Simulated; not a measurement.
A relaxation computed with an electronic-structure code, from input to last step.

```yaml
crystal:
  lattice:
    - [3.1997435212, -5.5421183498, -5.3056159552]
    - [-6.3994870424, -1.0e-10, -5.3056159552]
    - [3.1997435211, 5.5421183499, -5.3056159552]
  atoms:
    - { symbol: B, position: [0.6665402951, 0.4998736284, 0.3332069618] }
    - { symbol: B, position: [0.3332069618, 0.1665402951, 0.9998736284] }
    - { symbol: B, position: [0.9998736284, 0.3332069618, 0.1665402951] }
    - { symbol: B, position: [0.4998736284, 0.8332069618, 0.1665402951] }
    - { symbol: B, position: [0.4998736284, 0.3332069618, 0.6665402951] }
    - { symbol: B, position: [0.1665402951, 0.9998736284, 0.3332069618] }
    - { symbol: B, position: [0.8332069618, 0.6665402951, 0.9998736284], spin: 0.1 }
    - { symbol: B, position: [0.1665402951, 0.4998736284, 0.8332069618] }
    - { symbol: B, position: [0.8332069618, 0.1665402951, 0.4998736284] }
    - { symbol: B, position: [0.6665402951, 0.9998736284, 0.8332069618], spin: 0.1 }
    - { symbol: B, position: [0.3332069618, 0.6665402951, 0.4998736284] }
    - { symbol: B, position: [0.9998736284, 0.8332069618, 0.6665402951], spin: 0.1 }
    - { symbol: B, position: [0.6665402951, 0.8332069618, 0.4998736284] }
    - { symbol: B, position: [0.3332069618, 0.4998736284, 0.1665402951] }
    - { symbol: B, position: [0.9998736284, 0.6665402951, 0.3332069618] }
    - { symbol: B, position: [0.4998736284, 0.1665402951, 0.3332069618] }
    - { symbol: B, position: [0.4998736284, 0.6665402951, 0.8332069618] }
    - { symbol: B, position: [0.1665402951, 0.3332069618, 0.4998736284] }
    - { symbol: B, position: [0.8332069618, 0.9998736284, 0.1665402951], spin: 0.1 }
    - { symbol: B, position: [0.1665402951, 0.8332069618, 0.9998736284], spin: 0.1 }
    - { symbol: B, position: [0.8332069618, 0.4998736284, 0.6665402951] }
    - { symbol: B, position: [0.6665402951, 0.3332069618, 0.9998736284] }
    - { symbol: B, position: [0.3332069618, 0.9998736284, 0.6665402951] }
    - { symbol: B, position: [0.9998736284, 0.1665402951, 0.8332069618], spin: 0.1 }
    - { symbol: P, position: [0.5417930382, 0.3751263716, 0.2084597049] }
    - { symbol: P, position: [0.2084597049, 0.0417930382, 0.8751263716] }
    - { symbol: P, position: [0.8751263716, 0.2084597049, 0.0417930382] }
    - { symbol: P, position: [0.3751263716, 0.7084597049, 0.0417930382] }
    - { symbol: P, position: [0.3751263716, 0.2084597049, 0.5417930382] }
    - { symbol: P, position: [0.0417930382, 0.8751263716, 0.2084597049] }
    - { symbol: P, position: [0.7084597049, 0.5417930382, 0.8751263716] }
    - { symbol: P, position: [0.0417930382, 0.3751263716, 0.7084597049] }
    - { symbol: P, position: [0.7084597049, 0.0417930382, 0.3751263716] }
    - { symbol: P, position: [0.5417930382, 0.8751263716, 0.7084597049] }
    - { symbol: P, position: [0.2084597049, 0.5417930382, 0.3751263716] }
    - { symbol: P, position: [0.8751263716, 0.7084597049, 0.5417930382] }
    - { symbol: P, position: [0.5417930382, 0.7084597049, 0.3751263716] }
    - { symbol: P, position: [0.2084597049, 0.3751263716, 0.0417930382] }
    - { symbol: P, position: [0.8751263716, 0.5417930382, 0.2084597049] }
    - { symbol: P, position: [0.3751263716, 0.0417930382, 0.2084597049] }
    - { symbol: P, position: [0.3751263716, 0.5417930382, 0.7084597049] }
    - { symbol: P, position: [0.0417930382, 0.2084597049, 0.3751263716] }
    - { symbol: P, position: [0.7084597049, 0.8751263716, 0.0417930382], spin: 0.1 }
    - { symbol: P, position: [0.0417930382, 0.7084597049, 0.8751263716], spin: 0.1 }
    - { symbol: P, position: [0.7084597049, 0.3751263716, 0.5417930382] }
    - { symbol: P, position: [0.5417930382, 0.2084597049, 0.8751263716] }
    - { symbol: P, position: [0.2084597049, 0.8751263716, 0.5417930382] }
    - { symbol: P, position: [0.8751263716, 0.0417930382, 0.7084597049], spin: 0.1 }
    - { symbol: Li, position: [0.9305555556, 0.9305555556, 0.9305555556], spin: 0.1 }
  host:
    lattice:
      - [3.1997435212, 0.0, 0.0]
      - [-1.5998717606, 2.7710591749, 0.0]
      - [0.0, 0.0, 5.3056159552]
    atoms:
      - { symbol: B, position: [0.6666666667, 0.3333333333, 0.5003791147] }
      - { symbol: B, position: [0.3333333333, 0.6666666667, 0.0003791147] }
      - { symbol: P, position: [0.6666666667, 0.3333333333, 0.8746208853] }
      - { symbol: P, position: [0.3333333333, 0.6666666667, 0.3746208853] }
basis:
  ecutwfc: 420
  xc_grid: 2
kpoints:
  mp_grid: { grid: [2, 2, 2], shift: [0.5, 0.5, 0.5] }
hamiltonian:
  xc: pbe
scf:
  occupations: { method: gaussian, width: 0.01 }
output:
  forces: true
  stress: false
  eigenvalues: true
  populations: true
  charged_corrections:
    defect_position: [0.93055556, 0.93055556, 0.93055556]
    epsilon: [[9.0331, 0.0, 0.0], [0.0, 9.0331, 0.0], [0.0, 0.0, 9.5572]]
  write_density: true
  write_potential: true
  elf: true
  volumetric_format: npy
magnetization:
  spin_polarized: true
relax:
  adjacent_minimum: "off"
  f_tol: 0.025
  max_steps: 45
```

```bash
dft run input.yaml --threads 4 --pin off --max-ram 6144MiB --backend cpu --events-out ev --progress --plain --runs-dir out
```

Method: DFT PBE, scalar-relativistic, plane waves, PAW.

The cell holds a point defect: Li interstitial, neutral.

Of 6 frames 4 are shown, positions in Å and forces in eV/Å; the SCF threshold varies from step to step.

```xyz
49
Lattice="3.1997 -5.5421 -5.3056 -6.3995 0.0000 -5.3056 3.1997 5.5421 -5.3056" Properties=species:S:1:pos:R:3:forces:R:3 pbc="T T T" step=1 free_energy_over_end_meV_per_atom=11.98
B     0.0000   -1.8474   -7.9564   -0.0195   -0.0716    0.0815
B     3.1997    3.6947   -7.9564    0.0219    0.0297    0.0688
B     1.5999   -4.6184   -7.9564    0.0148   -0.0338    0.0688
B    -3.1997   -1.8474   -7.9564   -0.0518    0.0701    0.0881
B     1.5999    0.9237   -7.9564    0.0717    0.0189    0.0815
B    -4.7996    0.9237   -7.9564   -0.0367    0.0041    0.0688
B     1.5999    0.9237  -13.2620    0.0575    0.0268    0.0594
B     0.0000    3.6947   -7.9564    0.0867    0.0098    0.0881
B     3.1997   -1.8474   -7.9564   -0.0348   -0.0799    0.0881
B    -1.5999    0.9237  -13.2620   -0.0519    0.0364    0.0594
B    -1.5999    0.9237   -7.9564   -0.0522    0.0527    0.0815
B     0.0000   -1.8474  -13.2620   -0.0055   -0.0632    0.0594
B    -1.5999   -0.9237  -10.6092   -0.0488   -0.0421    0.0521
B    -1.5999   -0.9237   -5.3036   -0.0100    0.0124    0.0801
B     0.0000   -3.6947  -10.6092    0.0351   -0.0472    0.0953
B     1.5999   -0.9237   -5.3036   -0.0057   -0.0148    0.0801
B     0.0000    1.8474  -10.6092   -0.0121    0.0634    0.0521
B     0.0000    1.8474   -5.3036    0.0157    0.0025    0.0801
B    -3.1997   -3.6947  -10.6092   -0.0009    0.3670   -0.2197
B    -1.5999    4.6184  -10.6092    0.3183   -0.1827   -0.2197
B     1.5999   -0.9237  -10.6092    0.0609   -0.0212    0.0521
B     3.1997    1.8474  -10.6092    0.0233    0.0540    0.0953
B    -3.1997    1.8474  -10.6092   -0.0584   -0.0068    0.0953
B     4.7996   -0.9237  -10.6092   -0.3174   -0.1843   -0.2197
P     0.0000   -1.8474   -5.9708    0.0046   -0.0544   -0.0618
P     3.1997    3.6947   -5.9708    0.0083   -0.4314   -0.3708
P     1.5999   -4.6184   -5.9708   -0.3778    0.2085   -0.3708
P    -3.1997   -1.8474   -5.9708    0.0424   -0.0645   -0.0427
P     1.5999    0.9237   -5.9708    0.0448    0.0312   -0.0618
P    -4.7996    0.9237   -5.9708    0.3694    0.2229   -0.3708
P     1.5999    0.9237  -11.2764   -0.0302   -0.0289   -0.0236
P     0.0000    3.6947   -5.9708   -0.0771   -0.0045   -0.0427
P     3.1997   -1.8474   -5.9708    0.0346    0.0690   -0.0427
P    -1.5999    0.9237  -11.2764    0.0401   -0.0117   -0.0236
P    -1.5999    0.9237   -5.9708   -0.0494    0.0232   -0.0618
P     0.0000   -1.8474  -11.2764   -0.0099    0.0406   -0.0236
P    -1.5999   -0.9237   -8.6236    0.0322    0.0123   -0.0939
P    -1.5999   -0.9237   -3.3180   -0.0238   -0.0087   -0.1090
P     0.0000   -3.6947   -8.6236    0.0388    0.0923   -0.1293
P     1.5999   -0.9237   -3.3180    0.0195   -0.0163   -0.1090
P     0.0000    1.8474   -8.6236   -0.0055   -0.0340   -0.0939
P     0.0000    1.8474   -3.3180    0.0044    0.0250   -0.1090
P    -3.1997   -3.6947   -8.6236   -0.0058    2.3888    1.1023
P    -1.5999    4.6184   -8.6236    2.0716   -1.1893    1.1023
P     1.5999   -0.9237   -8.6236   -0.0267    0.0217   -0.0939
P     3.1997    1.8474   -8.6236   -0.0993   -0.0125   -0.1293
P    -3.1997    1.8474   -8.6236    0.0605   -0.0797   -0.1293
P     4.7996   -0.9237   -8.6236   -2.0658   -1.1994    1.1023
Li    0.0000    0.0000  -14.8115    0.0000    0.0000   -1.7309
49
Lattice="3.1997 -5.5421 -5.3056 -6.3995 0.0000 -5.3056 3.1997 5.5421 -5.3056" Properties=species:S:1:pos:R:3:forces:R:3 pbc="T T T" step=3 free_energy_over_end_meV_per_atom=0.32
B    -0.0074   -1.8488   -7.9497    0.0062   -0.0167   -0.0227
B     3.2074    3.6944   -7.9544   -0.0071   -0.0337   -0.0258
B     1.5957   -4.6249   -7.9544   -0.0256    0.0229   -0.0258
B    -3.1980   -1.8068   -7.9374   -0.0071    0.0652   -0.0075
B     1.6048    0.9180   -7.9497    0.0114    0.0137   -0.0227
B    -4.8031    0.9305   -7.9544    0.0327    0.0107   -0.0258
B     1.6039    0.9258  -13.2594    0.0263    0.0180   -0.0101
B     0.0342    3.6729   -7.9374    0.0600   -0.0265   -0.0075
B     3.1637   -1.8661   -7.9374   -0.0529   -0.0387   -0.0075
B    -1.6037    0.9261  -13.2594   -0.0287    0.0138   -0.0101
B    -1.5974    0.9308   -7.9497   -0.0176    0.0030   -0.0227
B    -0.0002   -1.8519  -13.2594    0.0024   -0.0317   -0.0101
B    -1.6011   -0.9208  -10.6065    0.0101   -0.0090    0.0023
B    -1.5942   -0.9215   -5.2936    0.0062    0.0205   -0.0121
B     0.0098   -3.6903  -10.6012    0.0078    0.0323   -0.0270
B     1.5952   -0.9199   -5.2936   -0.0209   -0.0049   -0.0121
B     0.0031    1.8470  -10.6065   -0.0129   -0.0042    0.0023
B    -0.0010    1.8414   -5.2936    0.0147   -0.0157   -0.0121
B    -3.2019   -3.6496  -10.6174   -0.0027   -0.1180    0.1221
B    -1.5597    4.5977  -10.6174   -0.1008    0.0613    0.1221
B     1.5980   -0.9262  -10.6065    0.0028    0.0133    0.0023
B     3.1910    1.8536  -10.6012   -0.0319   -0.0094   -0.0270
B    -3.2008    1.8367  -10.6012    0.0241   -0.0229   -0.0270
B     4.7616   -0.9481  -10.6174    0.1035    0.0566    0.1221
P    -0.0013   -1.8470   -5.9688    0.0168   -0.0017    0.0144
P     3.2026    3.6703   -5.9799   -0.0060   -0.1271   -0.1016
P     1.5773   -4.6087   -5.9799   -0.1070    0.0688   -0.1016
P    -3.1826   -1.8482   -5.9652    0.0875   -0.0655   -0.0621
P     1.6002    0.9223   -5.9688   -0.0070    0.0154    0.0144
P    -4.7799    0.9384   -5.9799    0.1131    0.0583   -0.1016
P     1.5985    0.9214  -11.2770    0.0434    0.0095    0.0343
P    -0.0093    3.6803   -5.9652   -0.1004   -0.0430   -0.0621
P     3.1919   -1.8321   -5.9652    0.0130    0.1085   -0.0621
P    -1.5972    0.9237  -11.2770   -0.0299    0.0329    0.0343
P    -1.5989    0.9246   -5.9688   -0.0099   -0.0137    0.0144
P    -0.0013   -1.8450  -11.2770   -0.0135   -0.0423    0.0343
P    -1.5949   -0.9110   -8.6245   -0.0115   -0.0197    0.0066
P    -1.5885   -0.9266   -3.3161   -0.0427   -0.0215    0.0369
P    -0.0003   -3.6909   -8.6270    0.0299    0.0020    0.0509
P     1.5967   -0.9124   -3.3161    0.0400   -0.0262    0.0369
P     0.0085    1.8367   -8.6245   -0.0113    0.0198    0.0066
P    -0.0082    1.8390   -3.3161    0.0027    0.0477    0.0369
P    -3.2008   -3.6286   -8.5908    0.0104    0.1156    0.0943
P    -1.5421    4.5862   -8.5908    0.0949   -0.0668    0.0943
P     1.5864   -0.9258   -8.6245    0.0228   -0.0002    0.0066
P     3.1966    1.8452   -8.6270   -0.0167    0.0249    0.0509
P    -3.1963    1.8457   -8.6270   -0.0132   -0.0269    0.0509
P     4.7428   -0.9576   -8.5908   -0.1053   -0.0488    0.0943
Li    0.0000    0.0000  -15.0263    0.0000    0.0000   -0.2800
49
Lattice="3.1997 -5.5421 -5.3056 -6.3995 0.0000 -5.3056 3.1997 5.5421 -5.3056" Properties=species:S:1:pos:R:3:forces:R:3 pbc="T T T" step=4 free_energy_over_end_meV_per_atom=0.06
B    -0.0061   -1.8485   -7.9488    0.0062   -0.0004    0.0059
B     3.2062    3.6923   -7.9564   -0.0041    0.0022    0.0095
B     1.5946   -4.6228   -7.9564    0.0040    0.0024    0.0095
B    -3.1975   -1.8071   -7.9363    0.0021    0.0232    0.0054
B     1.6039    0.9189   -7.9488   -0.0028    0.0056    0.0059
B    -4.8008    0.9305   -7.9564    0.0001   -0.0047    0.0095
B     1.6065    0.9273  -13.2581   -0.0026   -0.0061    0.0228
B     0.0338    3.6727   -7.9363    0.0191   -0.0134    0.0054
B     3.1637   -1.8656   -7.9363   -0.0211   -0.0098    0.0054
B    -1.6063    0.9277  -13.2581    0.0066    0.0008    0.0228
B    -1.5978    0.9296   -7.9488   -0.0035   -0.0052    0.0059
B    -0.0002   -1.8549  -13.2581   -0.0040    0.0053    0.0228
B    -1.5997   -0.9217  -10.6037   -0.0048    0.0008   -0.0095
B    -1.5942   -0.9199   -5.2915   -0.0058   -0.0082   -0.0046
B     0.0159   -3.6863  -10.5994   -0.0068    0.0048    0.0166
B     1.5938   -0.9207   -5.2915    0.0100   -0.0009   -0.0046
B     0.0016    1.8462  -10.6037    0.0031    0.0037   -0.0095
B     0.0004    1.8406   -5.2915   -0.0042    0.0091   -0.0046
B    -3.2018   -3.6496  -10.6071    0.0018    0.0672   -0.1054
B    -1.5598    4.5976  -10.6071    0.0573   -0.0352   -0.1054
B     1.5980   -0.9245  -10.6037    0.0017   -0.0045   -0.0095
B     3.1845    1.8569  -10.5994   -0.0008   -0.0083    0.0166
B    -3.2004    1.8294  -10.5994    0.0076    0.0034    0.0166
B     4.7615   -0.9480  -10.6071   -0.0592   -0.0320   -0.1054
P    -0.0017   -1.8456   -5.9667    0.0003    0.0139    0.0008
P     3.2021    3.6568   -5.9848   -0.0027    0.0553    0.0079
P     1.5658   -4.6015   -5.9848    0.0493   -0.0253    0.0079
P    -3.1804   -1.8498   -5.9644    0.0163   -0.0145   -0.0098
P     1.5992    0.9213   -5.9667   -0.0122   -0.0067    0.0008
P    -4.7679    0.9447   -5.9848   -0.0465   -0.0300    0.0079
P     1.5988    0.9224  -11.2736   -0.0073   -0.0020   -0.0042
P    -0.0118    3.6792   -5.9644   -0.0207   -0.0069   -0.0098
P     3.1922   -1.8294   -5.9644    0.0044    0.0214   -0.0098
P    -1.5982    0.9234  -11.2736    0.0054   -0.0053   -0.0042
P    -1.5974    0.9243   -5.9667    0.0119   -0.0072    0.0008
P    -0.0006   -1.8458  -11.2736    0.0019    0.0073   -0.0042
P    -1.5950   -0.9128   -8.6224    0.0018   -0.0027   -0.0002
P    -1.5916   -0.9272   -3.3124    0.0007    0.0033   -0.0095
P     0.0017   -3.6894   -8.6236   -0.0085   -0.0010   -0.0179
P     1.5988   -0.9147   -3.3124   -0.0032   -0.0011   -0.0095
P     0.0070    1.8377   -8.6224   -0.0033   -0.0002   -0.0002
P    -0.0072    1.8420   -3.3124    0.0025   -0.0022   -0.0095
P    -3.1999   -3.6324   -8.5882   -0.0006   -0.0326    0.0573
P    -1.5458    4.5874   -8.5882   -0.0279    0.0168    0.0573
P     1.5880   -0.9250   -8.6224    0.0015    0.0029   -0.0002
P     3.1943    1.8462   -8.6236    0.0052   -0.0069   -0.0179
P    -3.1960    1.8432   -8.6236    0.0033    0.0079   -0.0179
P     4.7457   -0.9550   -8.5882    0.0285    0.0158    0.0573
Li    0.0000    0.0000  -15.1206    0.0000    0.0000    0.1047
49
Lattice="3.1997 -5.5421 -5.3056 -6.3995 0.0000 -5.3056 3.1997 5.5421 -5.3056" Properties=species:S:1:pos:R:3:forces:R:3 pbc="T T T" step=6 free_energy_over_end_meV_per_atom=0.00
B    -0.0056   -1.8489   -7.9490   -0.0004   -0.0011   -0.0006
B     3.2064    3.6928   -7.9570   -0.0001   -0.0014   -0.0006
B     1.5949   -4.6232   -7.9570   -0.0012    0.0008   -0.0006
B    -3.1966   -1.8052   -7.9370   -0.0020    0.0024   -0.0024
B     1.6040    0.9196   -7.9490    0.0011    0.0002   -0.0006
B    -4.8012    0.9304   -7.9570    0.0012    0.0006   -0.0006
B     1.6068    0.9265  -13.2556    0.0004    0.0006   -0.0031
B     0.0350    3.6709   -7.9370    0.0030    0.0006   -0.0024
B     3.1616   -1.8658   -7.9370   -0.0010   -0.0029   -0.0024
B    -1.6058    0.9283  -13.2556   -0.0007    0.0000   -0.0031
B    -1.5984    0.9293   -7.9490   -0.0007    0.0009   -0.0006
B    -0.0010   -1.8548  -13.2556    0.0004   -0.0006   -0.0031
B    -1.5999   -0.9204  -10.6045    0.0007   -0.0010   -0.0018
B    -1.5934   -0.9212   -5.2927   -0.0023    0.0013    0.0000
B     0.0135   -3.6878  -10.5994   -0.0016    0.0020    0.0008
B     1.5945   -0.9193   -5.2927    0.0000   -0.0026    0.0000
B     0.0028    1.8458  -10.6045   -0.0012   -0.0001   -0.0018
B    -0.0011    1.8405   -5.2927    0.0022    0.0013    0.0000
B    -3.2013   -3.6466  -10.6118   -0.0007   -0.0170   -0.0049
B    -1.5574    4.5957  -10.6118   -0.0144    0.0091   -0.0049
B     1.5971   -0.9254  -10.6045    0.0005    0.0011   -0.0018
B     3.1870    1.8556  -10.5994   -0.0009   -0.0024    0.0008
B    -3.2005    1.8322  -10.5994    0.0025    0.0004    0.0008
B     4.7587   -0.9491  -10.6118    0.0150    0.0079   -0.0049
P    -0.0004   -1.8458   -5.9672    0.0005    0.0022    0.0025
P     3.2017    3.6609   -5.9853    0.0006   -0.0007    0.0076
P     1.5696   -4.6033   -5.9853   -0.0009   -0.0002    0.0076
P    -3.1777   -1.8516   -5.9667   -0.0042    0.0055    0.0120
P     1.5987    0.9226   -5.9672   -0.0021   -0.0007    0.0025
P    -4.7713    0.9423   -5.9853    0.0003    0.0009    0.0076
P     1.5998    0.9217  -11.2728   -0.0011   -0.0021    0.0012
P    -0.0147    3.6778   -5.9667    0.0069    0.0009    0.0120
P     3.1924   -1.8262   -5.9667   -0.0027   -0.0064    0.0120
P    -1.5981    0.9246  -11.2728    0.0024    0.0001    0.0012
P    -1.5984    0.9233   -5.9672    0.0017   -0.0015    0.0025
P    -0.0017   -1.8463  -11.2728   -0.0013    0.0020    0.0012
P    -1.5942   -0.9125   -8.6232   -0.0051   -0.0021   -0.0008
P    -1.5912   -0.9275   -3.3140   -0.0005    0.0007   -0.0013
P     0.0011   -3.6901   -8.6241   -0.0004   -0.0021   -0.0044
P     1.5988   -0.9143   -3.3140   -0.0004   -0.0008   -0.0013
P     0.0068    1.8368   -8.6232    0.0007    0.0055   -0.0008
P    -0.0076    1.8418   -3.3140    0.0009    0.0001   -0.0013
P    -3.1994   -3.6313   -8.5853   -0.0014    0.0031   -0.0040
P    -1.5452    4.5864   -8.5853    0.0034   -0.0004   -0.0040
P     1.5873   -0.9243   -8.6232    0.0044   -0.0034   -0.0008
P     3.1952    1.8460   -8.6241    0.0020    0.0007   -0.0044
P    -3.1963    1.8441   -8.6241   -0.0016    0.0014   -0.0044
P     4.7445   -0.9551   -8.5853   -0.0020   -0.0027   -0.0040
Li    0.0000    0.0000  -15.0963    0.0000    0.0000   -0.0010
```

It took 2.2 min on 4 threads of Arm Neoverse V1, on a shared host, peak memory 1.8 GiB.